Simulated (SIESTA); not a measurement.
A run of SIESTA 5.4.2 is set up as follows.

Contents of AgI.fdf:

```
SystemName                      Iodargyrite
SystemLabel                     AgI
NumberOfSpecies                 2
NumberOfAtoms                   4
%block ChemicalSpeciesLabel
  1  53 I
  2  47 Ag
%endblock ChemicalSpeciesLabel

LatticeConstant                 1.0 Ang
%block LatticeVectors
     4.5900000000     0.0000000000     0.0000000000
    -2.2950000000     3.9750566034     0.0000000000
     0.0000000000     0.0000000000     7.5200000000
%endblock LatticeVectors
AtomicCoordinatesFormat         Fractional
%block AtomicCoordinatesAndAtomicSpecies
     0.3471290000     0.6715370000     0.4969410000  1  I
     0.6666270000     0.3335060000     0.0005400000  1  I
     0.3312160000     0.6698200000     0.1282810000  2  Ag
     0.6665010000     0.3286790000     0.6281660000  2  Ag
%endblock AtomicCoordinatesAndAtomicSpecies

%block kgrid.MonkhorstPack
    7   0   0  0.0
    0   7   0  0.0
    0   0   4  0.0
%endblock kgrid.MonkhorstPack
XC.Functional                   GGA
XC.Authors                      PBE
PAO.BasisSize                   DZP
PAO.EnergyShift                 0.002 Ry
Mesh.Cutoff                     800 Ry
OccupationFunction              FD
ElectronicTemperature           0.05 eV
MaxSCFIterations                120
SCF.MustConverge                false
SCF.Mixer.Method                Pulay
SCF.Mixer.Weight                0.25
SCF.Mixer.History               8
SCF.DM.Tolerance                5.0e-05
SCF.H.Tolerance                 1.0e-03 eV
WriteForces                     true
Charge.Mulliken                 end
```

Potentials or basis: PseudoDojo 0.4 standard (PBE files), DZP (energy shift 0.002 Ry).

The run is started by

```sh
$ siesta < AgI.fdf > AgI.out 2>&1
```

Task: Predict the band gap on the k mesh.

Result: 1.79 eV, direct.

Task: Estimate the largest force.

Result: 0.245 eV/Å.

Task: What does it give for the pressure?

Result: 2.7 GPa.

Forces in eV/Å, atoms in the order of the input:
```
I   -0.119 -0.119  0.178
I   -0.033  0.048 -0.004
Ag   0.035 -0.038 -0.130
Ag   0.117  0.109 -0.045
```

Caveat: semicore shells carry a single zeta, which can move pressures by several GPa and volumes by a few percent; spin-orbit coupling is left out, which moves the levels of the heavy elements; the basis of atomic orbitals isn't converged, which shifts pressures, moduli and gaps.

The PBE single point behind this (4 atoms in its input) took 52 s of wall time on one thread of Arm Neoverse V1. The host was shared with other jobs, which can slow a run.
